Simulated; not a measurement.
# ScHCl (R-3m): equation of state

Aim: energy against volume of ScHCl in PBE, for its equilibrium volume and stiffness.

Everything below comes from runs of the program. Logs are shortened: lines on timing, memory, paths and dates and some standing lists are left out, and cuts for length are marked.

### 1 Starting point

Symmetry: R-3m, No. 166, trigonal system. The conventional cell has a = 3.495 Å, b = 3.495 Å, c = 27.695 Å, α = 90.00°, β = 90.00°, γ = 120.00°. Sc (site symmetry 3m) is surrounded by 4 H at 2.00 to 2.08 Å. Around Cl (site symmetry 3m) lie 3 Sc at 2.59 Å and 3 H at 2.93 Å. H (site symmetry 3m) is surrounded by 4 Sc at 2.00 to 2.08 Å.

The cell comes from a database or a generator and needn't be the stable form of this composition.

### 2 Single point, PBE, 15.30 Å³/atom (volume scaled by 0.94)

Input file input.yaml:

```yaml
crystal:
  lattice:
    - [1.711950822, 0.9883952679, 9.0432103905]
    - [-1.711950822, 0.9883952679, 9.0432103905]
    - [0.0, -1.9767905358, 9.0432103905]
  atoms:
    - { symbol: Sc, position: [0.12136749, 0.12136749, 0.12136749] }
    - { symbol: Sc, position: [0.87863251, 0.87863251, 0.87863251] }
    - { symbol: Cl, position: [0.60369742, 0.60369742, 0.60369742] }
    - { symbol: Cl, position: [0.39630258, 0.39630258, 0.39630258] }
    - { symbol: H, position: [0.19363844, 0.19363844, 0.19363844] }
    - { symbol: H, position: [0.80636156, 0.80636156, 0.80636156] }
hamiltonian:
  xc: pbe
  pseudopotentials: { kind: paw }
kpoints:
  mp_grid: { grid: [9, 9, 9] }
scf:
  occupations: { method: fermi_dirac, width: 0.05 }
output:
  forces: true
  stress: true
  eigenvalues: true
  write_density: true
  write_potential: true
  elf: true
  volumetric_format: npy
```

Potentials or basis: built-in PAW.

On the command line:

```console
> dft run input.yaml --threads 2 --pin off --max-ram 5120MiB --backend cpu --events-out ev --progress --plain --runs-dir out
```

What it wrote:

```text
Warning: RAYON_NUM_THREADS=2 ignored (pool sized by the plan → 2); use --threads N
basis.fft_grid_basis auto: the FFT boxes are laid along the combinations [[1, -1, 0], [0, 1, 0], [0, -1, 1]] of the cell's own vectors, 3.424, 9.257 and 3.424 Å long. The dense box has 24×64×24 points. Along the cell's own vectors, as sized, it would have 64×64×64, 7.11 times as many. Of the 12 symmetry operations that the crystal satisfies within crystal.symmetry.tolerance (time reversal apart; of a slab, those that keep its plane) the dense box along the cell's own vectors carries 12, and the one as laid loses 8 of those. basis.fft_grid_basis: typed keeps the cell's own vectors: state it where this run's energies or levels are differenced outside the engine with another run's, or held beside a run that keeps those vectors. Those combinations have planes normal to reciprocal vector 3, as the cell's own vectors have. Each planar average written beside output.write_density, output.write_potential has a row for each plane of the box: 24. The volumetric files lie along those combinations, not along the cell's own vectors: a cube or XSF file states them, and fields.json those of NumPy files.
Engine: dft, aarch64-unknown-linux-gnu
Pseudopotentials: kind: paw
Pseudopotential: Sc, paw, valence charge 11, recommended cutoff 420 eV (normal), Sc.paw
Pseudopotential: Cl, paw, valence charge 7, recommended cutoff 420 eV (normal), Cl.paw
Pseudopotential: H, paw, valence charge 1, recommended cutoff 420 eV (normal), H.paw
Functional definition: PBE
  parameter kappa = 0.804
  parameter beta = 0.06672455060314922
  exchange = pbe_x(kappa = kappa, mu = beta*pi^2/3)
  correlation = pbe_c(beta = beta)
Crystal: 6 atoms, lattice volume = 91.811 Å³
Basis set: ecut = 420 eV, 1801 PW (Γ), FFT grids on a1−a2, a2, −a2+a3, exchange–correlation on 48×128×48 points (8 copies of the dense FFT grid, shifted against one another)
Bands: 25, of which v1, the nominal top of the filled ones, is band 19 counted from 1 (18 counted from 0)
Symmetry: 12 space group operations
Space group: R-3m (ITA 166), of the structure as read, at distance tolerance 4.5e-5 Å
k-points: 85 of 729
Non-local potential: Sc, projectors of the file, l = 0: 3, l = 1: 2, l = 2: 3, l = 3: 1
Non-local potential: Cl, projectors of the file, l = 0: 2, l = 1: 2, l = 2: 2
Non-local potential: H, projectors of the file, l = 0: 2, l = 1: 1
PAW form: soft (Blöchl's): semilocal exchange-correlation on the pseudo side does not see the compensation charge
PAW one-centre angular grid: Sc, 590 points (default); XC on 64 Gauss nodes
PAW one-centre angular grid: Cl, 110 points (default); XC on 64 Gauss nodes
PAW one-centre angular grid: H, 110 points (default); XC on 64 Gauss nodes
Initial density: superposition of atomic densities (neutral atoms: chi_scale 0, normalization atom), corrected by the library's trained network
Initial wavefunctions: pseudopotential atomic-orbital guess
Functional: x = pbe(κ = 0.804, μ = 0.2195149727645171), c = pbe(β = 0.06672455060314922)
SCF iter   1: F=—  HF=-6470.492193 eV  |F-HF|=—  |Δ(HF+E_count)|=         —  Δρ=3.13e-3  dr2=1.11e-2  ethr=1.77e-3  ⟨swp⟩=6.2  Hψ=9744  notcnv=0
preconditioner: auto → LDOS  [metal: Δε(μ)=0.043 eV  Ē_g=9.039 eV  σ=0.050 eV  W_gap=0.21  n_scr=24 (ndim 8)  ℏωp=18.2 eV  f_vac=0.090  D(μ)=1.40/eV (n_scr^D=4)  β→1.0]
SCF iter   2: F=—  HF=-6470.492093 eV  |F-HF|=—  |Δ(HF+E_count)|=   9.99e-5  Δρ=1.39e-3  dr2=4.68e-3  ethr=2.93e-5  ⟨swp⟩=2.0  Hψ=4089  notcnv=0
SCF iter   3: F=—  HF=-6470.491318 eV  |F-HF|=—  |Δ(HF+E_count)|=   7.75e-4  Δρ=5.96e-4  dr2=9.52e-4  ethr=1.23e-5  ⟨swp⟩=2.0  Hψ=2882  notcnv=0
SCF iter   4: F=—  HF=-6470.491133 eV  |F-HF|=—  |Δ(HF+E_count)|=   1.85e-4  Δρ=1.26e-4  dr2=3.79e-5  ethr=2.51e-6  ⟨swp⟩=2.0  Hψ=2765  notcnv=0
SCF iter   5: F=—  HF=-6470.491075 eV  |F-HF|=—  |Δ(HF+E_count)|=   5.84e-5  Δρ=3.87e-5  dr2=1.73e-6  ethr=9.97e-8  ⟨swp⟩=2.0  Hψ=2841  notcnv=0
SCF iter   6: F=-6470.491075 eV  HF=-6470.491075 eV  |F-HF|=6.21e-8  |Δ(HF+E_count)|=   1.29e-7  Δρ=8.08e-6  dr2=2.83e-8  ethr=2.63e-10  ⟨swp⟩=7.2  Hψ=14405  notcnv=0
SCF 1 converged in 6 iterations: F = -6470.491075 eV  dr2 = 2.83e-8
SCF converged after 6 iterations
Free energy (F): -6470.491075 eV
Harris-Foulkes:  -6470.491075 eV  (|F-HF|=6.21e-8)
Internal energy: -6470.480191 eV  (E = F + TS)
E sigma→0 (E₀):  -6470.485633 eV
Entropy (-TS):   -0.010883 eV (-1.814 meV/atom)
Fermi energy:    8.755651 eV
--- Per-component energies (eV) ---
  E_band       = -382.755850
  E_kinetic    = 882.200157
  E_local      = -2956.379756  (includes V_loc(G=0)·N_el)
  E_nonlocal   = 223.642616
  E_hartree    = 1113.780031
  E_xc         = -446.272046
  E_vxc        = -532.919712  (∫ρ·V_xc dr)
  E_paw        = -3230.475678  (= ΣΔE_a)
  E_vpaw       = -226.854533  (= ΣTr[D̂ρ^β])
  E_aug_tail   = -0.002354  (compensation charges beyond the density's cutoff)
  E_ewald      = -2056.973161
  E_smearing   = -0.010883  (= −TS)
  E_closure    = -0.000000  (closes the sum)
  Σ components = -6470.491075   (vs F -6470.491075, Δ=0.00e0)
--- Forces (eV/Å), atoms counted from 1 ---
  atom   1  Sc     0.00000000    -0.00000000    -0.05744511
  atom   2  Sc    -0.00000000     0.00000000     0.05744511
  atom   3  Cl     0.00000000    -0.00000000     0.43782531
  atom   4  Cl    -0.00000000     0.00000000    -0.43782531
  atom   5  H      0.00000000    -0.00000000     0.04353375
  atom   6  H     -0.00000000     0.00000000    -0.04353375
  max |Σ_I F_I| component: 6.94e-17 eV/Å
--- Stress (GPa, compression-positive) ---
        5.095980       0.000000       0.000000
        0.000000       5.095980       0.000000
        0.000000       0.000000       5.407786
  P = ⅓ Tr σ = 5.1999 GPa (51.999 kbar)
--- Band table (eV; the first three rows and the last of 85) ---
  k-point 0: bands = ["-41.5809", "-41.5311", "-20.4362", "-20.1631", "-20.1286", "-20.1286", "-20.0774", "-20.0774", "-9.0906", "-8.9653", "0.1714", "1.6592", "3.3069", "4.0476", "4.0476", "4.1185", "4.1185", "4.8646", "9.1601", "9.1601", "9.3078", "9.6200", "9.6200", "10.1688", "10.1688"]
  k-point 1: bands = ["-41.5765", "-41.5294", "-20.4250", "-20.2012", "-20.1369", "-20.1224", "-20.1052", "-20.0816", "-9.0238", "-8.9088", "0.3419", "1.7938", "3.0246", "3.6175", "3.9881", "4.0569", "4.0787", "4.7829", "8.7179", "9.1545", "9.3649", "9.7489", "9.7719", "10.1155", "10.3201"]
  k-point 2: bands = ["-41.5651", "-41.5255", "-20.3997", "-20.2780", "-20.1775", "-20.1573", "-20.1196", "-20.0927", "-8.8518", "-8.7615", "0.7782", "2.0969", "2.4917", "2.8977", "3.8395", "3.8580", "3.9006", "4.3365", "7.9946", "9.2679", "9.2787", "10.0734", "10.1356", "10.2498", "10.6543"]
  k-point 84: bands = ["-41.5765", "-41.5294", "-20.4249", "-20.2012", "-20.1369", "-20.1224", "-20.1052", "-20.0816", "-8.9988", "-8.9348", "0.4625", "1.4698", "3.4687", "3.5019", "3.9958", "4.0487", "4.1790", "4.5306", "8.7271", "9.1612", "9.4847", "9.6196", "9.7744", "10.1284", "10.3200"]
```

It took 8.3 s on 2 threads of Arm Neoverse V1, shared host; peak memory 0.46 GiB.

Results:

* Free energy: -6470.4911 eV
* Pressure: 5.2 GPa
* Largest force: 0.438 eV/Å
* Band gap on the k mesh: none (metal or under the smearing width)

### 3 Single point, PBE, 15.63 Å³/atom (volume scaled by 0.96)

Edit input.yaml of step 2 so:

```diff
@@ -2,5 +2,5 @@
   lattice:
-    - [1.711950822, 0.9883952679, 9.0432103905]
-    - [-1.711950822, 0.9883952679, 9.0432103905]
-    - [0.0, -1.9767905358, 9.0432103905]
+    - [1.7240072109, 0.9953560273, 9.106897069]
+    - [-1.7240072109, 0.9953560273, 9.106897069]
+    - [0.0, -1.9907120546, 9.106897069]
   atoms:
@@ -23,5 +23 @@
   eigenvalues: true
-  write_density: true
-  write_potential: true
-  elf: true
-  volumetric_format: npy
```

Potentials or basis: built-in PAW.

On the command line:

```console
> dft run input.yaml --threads 2 --pin off --max-ram 5120MiB --backend cpu --events-out ev --progress --plain --runs-dir out
```

It took 5 s on 2 threads of Arm Neoverse V1, shared host; peak memory 0.45 GiB.

Results (log left out):

```yaml
Free_energy: -6470.5437 eV
Pressure: 3.5 GPa
Largest_force: 0.268 eV/Å
Band_gap_on_the_k_mesh: none (metal or under the smearing width)
```

### 4 Single point, PBE, 15.95 Å³/atom (volume scaled by 0.98)

Edit input.yaml of step 3 so:

```diff
@@ -2,5 +2,5 @@
   lattice:
-    - [1.7240072109, 0.9953560273, 9.106897069]
-    - [-1.7240072109, 0.9953560273, 9.106897069]
-    - [0.0, -1.9907120546, 9.106897069]
+    - [1.7358972915, 1.0022207685, 9.1697052405]
+    - [-1.7358972915, 1.0022207685, 9.1697052405]
+    - [0.0, -2.0044415371, 9.1697052405]
   atoms:
@@ -23 +23,5 @@
   eigenvalues: true
+  write_density: true
+  write_potential: true
+  elf: true
+  volumetric_format: npy
```

On the command line:

```console
> dft run input.yaml --threads 2 --pin off --max-ram 5120MiB --backend cpu --events-out ev --progress --plain --runs-dir out
```

Wall time 7.9 s (2 threads of Arm Neoverse V1, shared host); peak memory 0.46 GiB.

Results (log left out):

| Item | Value |
| --- | --- |
| Free energy | -6470.5760 eV |
| Pressure | 1.9 GPa |
| Largest force | 0.112 eV/Å |
| Band gap on the k mesh | none (metal or under the smearing width) |

### 5 Single point, PBE, 16.28 Å³/atom

Edit input.yaml of step 4 so:

```diff
@@ -2,5 +2,5 @@
   lattice:
-    - [1.7358972915, 1.0022207685, 9.1697052405]
-    - [-1.7358972915, 1.0022207685, 9.1697052405]
-    - [0.0, -2.0044415371, 9.1697052405]
+    - [1.7476266831, 1.0089927359, 9.2316645878]
+    - [-1.7476266831, 1.0089927359, 9.2316645878]
+    - [0.0, -2.0179854718, 9.2316645878]
   atoms:
@@ -23,5 +23 @@
   eigenvalues: true
-  write_density: true
-  write_potential: true
-  elf: true
-  volumetric_format: npy
```

On the command line:

```console
> dft run input.yaml --threads 2 --pin off --max-ram 5120MiB --backend cpu --events-out ev --progress --plain --runs-dir out
```

It took 5.6 s on 2 threads of Arm Neoverse V1, shared host; peak memory 0.46 GiB.

It converged, with:

- Free energy: -6470.5902 eV
- Pressure: 0.5 GPa
- Largest force: 0.072 eV/Å
- Band gap on the k mesh: none (metal or under the smearing width)

### 6 Single point, PBE, 16.60 Å³/atom (volume scaled by 1.02)

Edit input.yaml of step 5 so:

```diff
@@ -2,5 +2,5 @@
   lattice:
-    - [1.7476266831, 1.0089927359, 9.2316645878]
-    - [-1.7476266831, 1.0089927359, 9.2316645878]
-    - [0.0, -2.0179854718, 9.2316645878]
+    - [1.759200707, 1.0156750017, 9.2928032211]
+    - [-1.759200707, 1.0156750017, 9.2928032211]
+    - [0.0, -2.0313500035, 9.2928032211]
   atoms:
@@ -23 +23,5 @@
   eigenvalues: true
+  write_density: true
+  write_potential: true
+  elf: true
+  volumetric_format: npy
```

Potentials or basis: built-in PAW.

On the command line:

```console
> dft run input.yaml --threads 2 --pin off --max-ram 5120MiB --backend cpu --events-out ev --progress --plain --runs-dir out
```

Run time: 8.2 s. Hardware: 2 threads of Arm Neoverse V1, shared host; peak memory 0.47 GiB.

It converged, with:

```yaml
Free_energy: -6470.5879 eV
Pressure: -0.8 GPa
Largest_force: 0.168 eV/Å
Band_gap_on_the_k_mesh: none (metal or under the smearing width)
```

### 7 Single point, PBE, 16.93 Å³/atom (volume scaled by 1.04)

Edit input.yaml of step 6 so:

```diff
@@ -2,5 +2,5 @@
   lattice:
-    - [1.759200707, 1.0156750017, 9.2928032211]
-    - [-1.759200707, 1.0156750017, 9.2928032211]
-    - [0.0, -2.0313500035, 9.2928032211]
+    - [1.7706244083, 1.0222704788, 9.35314779]
+    - [-1.7706244083, 1.0222704788, 9.35314779]
+    - [0.0, -2.0445409575, 9.35314779]
   atoms:
```

On the command line:

```console
> dft run input.yaml --threads 2 --pin off --max-ram 5120MiB --backend cpu --events-out ev --progress --plain --runs-dir out
```

Wall time 8.3 s (2 threads of Arm Neoverse V1, shared host); peak memory 0.47 GiB.

It converged, with:

| Quantity | Value |
| --- | --- |
| Free energy | -6470.5707 eV |
| Pressure | -2.0 GPa |
| Largest force | 0.293 eV/Å |
| Band gap on the k mesh | none (metal or under the smearing width) |

### 8 Single point, PBE, 17.26 Å³/atom (volume scaled by 1.06)

Edit input.yaml of step 7 so:

```diff
@@ -2,5 +2,5 @@
   lattice:
-    - [1.7706244083, 1.0222704788, 9.35314779]
-    - [-1.7706244083, 1.0222704788, 9.35314779]
-    - [0.0, -2.0445409575, 9.35314779]
+    - [1.7819025749, 1.0287819313, 9.412723586]
+    - [-1.7819025749, 1.0287819313, 9.412723586]
+    - [0.0, -2.0575638625, 9.412723586]
   atoms:
@@ -23,5 +23 @@
   eigenvalues: true
-  write_density: true
-  write_potential: true
-  elf: true
-  volumetric_format: npy
```

On the command line:

```console
> dft run input.yaml --threads 2 --pin off --max-ram 5120MiB --backend cpu --events-out ev --progress --plain --runs-dir out
```

Run time: 6 s. Hardware: 2 threads of Arm Neoverse V1, shared host; peak memory 0.47 GiB.

The run converged. Its results:

```yaml
Free_energy: -6470.5401 eV
Pressure: -3.0 GPa
Largest_force: 0.409 eV/Å
Band_gap_on_the_k_mesh: none (metal or under the smearing width)
```

### 9 Equation of state, PBE

Potentials or basis: built-in PAW.

No new run: the results of the series are fitted here.

What came out:

```
Equilibrium volume                        : 16.39 Å³/atom
Bulk modulus at fixed shape and positions : 66 GPa
Pressure derivative of the bulk modulus   : 4.1
```

Energy against volume, from the lowest point:
```tsv
volume (Å³/atom)	energy (meV/atom)
15.302	16.52
15.627	7.76
15.953	2.36
16.279	0.00
16.604	0.39
16.930	3.25
17.255	8.35
```

Caveat: the cell was scaled at fixed shape and fractional positions, which overstates the stiffness of a crystal with free parameters, most of all of layers and chains.
